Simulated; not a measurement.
**Ta: equation of state with r2SCAN**

**Experimental background.**

From “Pressure effects on the electronic structure and superconductivity of (TaNb)0.67(HfZrTi)0.33 high entropy alloy”, 2019, arxiv:1910.08312, for a bulk crystal of Ta: bulk modulus 194 GPa.

Crystal: Ta.

```
Ta
1.0
    -1.65128    1.65128    1.65128
     1.65128   -1.65128    1.65128
     1.65128    1.65128   -1.65128
Ta
1
Cartesian
  0.0000 0.0000 0.0000
```

```yaml
Program: an electronic-structure code
Task: equation of state
Functional: r2SCAN
Potentials_or_basis: all-electron LAPW, scalar-relativistic
Basis_error_allowed: 0.001 eV/atom
k_mesh: 11 × 11 × 11
Occupations: fermi-dirac, width 0.05 eV
Spin: no spin polarisation
```

```json
{
 "Equilibrium volume": "18.01 Å³/atom",
 "Bulk modulus": "199 GPa",
 "Pressure derivative of the bulk modulus": "3.6"
}
```

Energy against volume, from the lowest point:
| volume (Å³/atom) | energy (meV/atom) |
| --- | --- |
| 16.930 | 43.71 |
| 17.290 | 18.64 |
| 17.650 | 4.44 |
| 18.010 | 0.00 |
| 18.371 | 4.40 |
| 18.731 | 16.97 |
| 19.091 | 37.03 |

All runs of the series together: 51 s on 1 thread of AMD EPYC 7R43 64-Core Processor (Zen 3), on a shared host.

Measured bulk modulus of Ta: 194 GPa (quoted in “Pressure effects on the electronic structure and superconductivity of (TaNb)0.67(HfZrTi)0.33 high entropy alloy”, 2019, arxiv:1910.08312). This calculation gives 199 GPa (+2.3 %). The fit is for a static lattice scaled at fixed shape and fixed fractional positions.

Spin-orbit coupling is left out, which matters for the levels of Ta.
